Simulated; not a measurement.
# LaBi under changes of volume

One of the cells (35.368 Å³/atom); the others are scaled copies at fixed shape and fractional positions:

```xyz
2
Lattice="0.0000 3.2825 3.2825 3.2825 0.0000 3.2825 3.2825 3.2825 0.0000" Properties=species:S:1:pos:R:3 pbc="T T T"
Bi    3.2825    3.2825    3.2825
La    0.0000    0.0000    0.0000
```

| Quantity | Value |
| --- | --- |
| Program | unnamed code |
| Functional | HSE06 |
| Potentials or basis | built-in PAW |
| Cutoff | 420 eV (not typed: the program's choice for these potentials) |
| k mesh | 4 × 4 × 4 |
| Occupations | fermi-dirac, width 0.05 eV |
| Spin | no spin polarisation |

| volume (Å³/atom) | energy over the lowest point (meV/atom) | pressure (GPa) |
| --- | --- | --- |
| 33.246 | 54.36 | 5.9 |
| 33.954 | 31.68 | 4.4 |
| 34.661 | 15.49 | 3.0 |
| 35.368 | ? | ? |
| 36.076 | 0.21 | 0.6 |
| 36.783 | 0.00 | -0.4 |
| 37.490 | 4.14 | -1.4 |

Task: What does the run at 35.368 Å³/atom give?

Result: Energy over the lowest point 5.20 meV/atom; pressure 1.7 GPa.

Worked out: A Birch-Murnaghan fit of order 3 (a polynomial in V^(-2/3)) to the other rows has its minimum at 36.46 Å³/atom with B0 = V·E''(V) = 53 GPa and B' = 4.2. It gives 5.20 meV/atom at 35.368 Å³/atom, against the run's 5.20, and -dE/dV = 1.7 GPa, against 1.7.

Energies are extrapolated to zero smearing.

Caveats: all runs use coarse meshes; the magnetic or orbital state may not be the lowest; the PAW data sets come from PBE, with cores solved anew for the run's functional, which leaves a small shift of forces and pressure; the thresholds are loose for stress.

Time and hardware: 7 timed runs behind this (HSE06 single point; inputs of 2 atoms) needed 16 to 18 s of wall time each (median 18 s), on 2 threads of Arm Neoverse V1. Launch command: `dft run input.yaml --threads 2 --pin off --max-ram 5632MiB --backend cpu --events-out ev --progress --plain --runs-dir out`. The hosts were shared with other jobs. The program was a development build.
